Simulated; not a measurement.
## SiO2: Quadrupolar parameters

The cell is a Materials Project structure (computed, not necessarily an observed phase).

```xyz
12
Lattice="5.1868 0.0000 0.0000 0.0000 8.4647 0.0000 -2.5511 0.0000 4.5616" Properties=species:S:1:pos:R:3 pbc="T T T"
Si    2.3294    7.9466    1.6075
Si    0.3064    3.7142    2.9541
Si   -0.2497    0.5382    3.1278
Si    2.8854    4.7705    1.4338
O     3.5188    0.2255    2.4134
O    -0.8831    4.4579    2.1482
O     2.2191    0.1036    0.1205
O     1.7089    3.9370    2.1724
O     0.0309    2.1258    3.0380
O     0.4167    4.3360    4.4412
O     0.9268    8.1694    2.3892
O     2.6048    6.3582    1.5237
```

Atoms are numbered from 1 in the order listed; like atoms form one site, named after its first atom.

All values are calculated (DFT, PBE, plane waves and PAW (field gradients read without the response of the frozen cores, which leaves them typically 4 to 6 % off), scalar-relativistic, 420 eV cutoff, Γ-centred 5×3×5 k-points, Fermi–Dirac smearing 0.02 eV), not measured.

Conventions: |V_zz| ≥ |V_yy| ≥ |V_xx|, η = (V_xx − V_yy)/V_zz, C_Q = eQV_zz/h. Directions are in the Cartesian axes of the cell vectors above, for the atom listed; none is given where the gradient is under 0.02 or η is above 0.95.

```csv
site,first atom,first shell,V_zz (10²¹ V/m²),η,"direction of V_zz (x, y, z)"
Si1,1,4 O at 1.61–1.62 Å,0.21,0.15,0.29 0.94 -0.19
Si3,3,4 O at 1.61–1.62 Å,0.18,0.47,-0.27 0.96 -0.06
O5,5,"2 Si at 1.62 Å, angle 162°",10.81,0.05,0.82 0.33 0.48
O7,7,"2 Si at 1.62 Å, angle 170°",10.98,0.02,0.01 -0.33 0.94
O8,8,"2 Si at 1.62 Å, angle 157°",10.62,0.08,0.81 0.33 -0.48
O9,9,"2 Si at 1.61 Å, angle 180°",11.02,0.00,0.17 0.98 -0.05
```

At O5, O7, O8 and O9 V_zz points along the line of its two bonds (within 1°) in each case.

The run took 28 s of wall time (28 s of CPU time) and 0.54 GiB at its peak, on 1 thread of Intel Xeon Platinum 8259CL CPU @ 2.50GHz (Skylake/Cascade Lake) (x86_64; 16 cores open to the job, memory cap 3.0 GiB, no GPU), a shared host with a load of 0.3 a core.
